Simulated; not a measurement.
## AlClO: reading a single point

```
Al O Cl
1.0
     3.61536    0.00000    0.00000
     0.00000    3.60537    0.00000
     0.00000    0.00000    7.66016
Al O Cl
2 2 2
Direct
  0.00000 0.50000 0.07000
  0.50000 0.00000 0.93000
  0.00000 0.00000 0.94000
  0.50000 0.50000 0.06000
  0.00000 0.00000 0.30000
  0.50000 0.50000 0.70000
```

Single point with PBE, no spin polarisation. Cutoff 420 eV, PAW datasets, 7×7×4 Γ-centred k mesh, fermi-dirac filling (width 0.048 eV).

- Forces: The largest is on Al1 (and as large on other atoms): 2.84 eV/Å, components (0.00, 0.00, 2.84). It makes 92° with the line to a nearest neighbour, O4 at 1.81 Å.
- Electronic structure: The gap is 3.53 eV, indirect (the least direct gap found is 3.70 eV).
- Band edges: Within 0.7 eV of the edges, the states project mainly on Cl p (87 %) below the gap and on Al s (53 %), O s (16 %) and Cl p (14 %) above it.
- Charges: Bader charges in e: Al +2.50, Cl -0.77, O -1.73. In the mean Al gives up most and O takes most.
- Formation energy: -2.06 eV an atom against the elements' usual phases (free molecules for gases, crystals otherwise, with no correction for O₂ or N₂), so it is bound against them; other compounds may still compete. Relaxing would lower it.
- Stress: The pressure is -1.9 GPa (compression positive), so with the atoms held at these fractions the cell would first shrink; the forces are large, so a full relaxation may end otherwise. The principal stresses -13.6, 1.7, 6.1 GPa differ, so its shape would change too.

Origin: a database entry at a rescaled volume. Caveats: forces this large suggest misplaced atoms in the database entry; atoms or cell far from equilibrium.

The run behind this (6 atoms in its input) took 1.9 min of wall time on one thread (processor not recorded). The program was a development build.
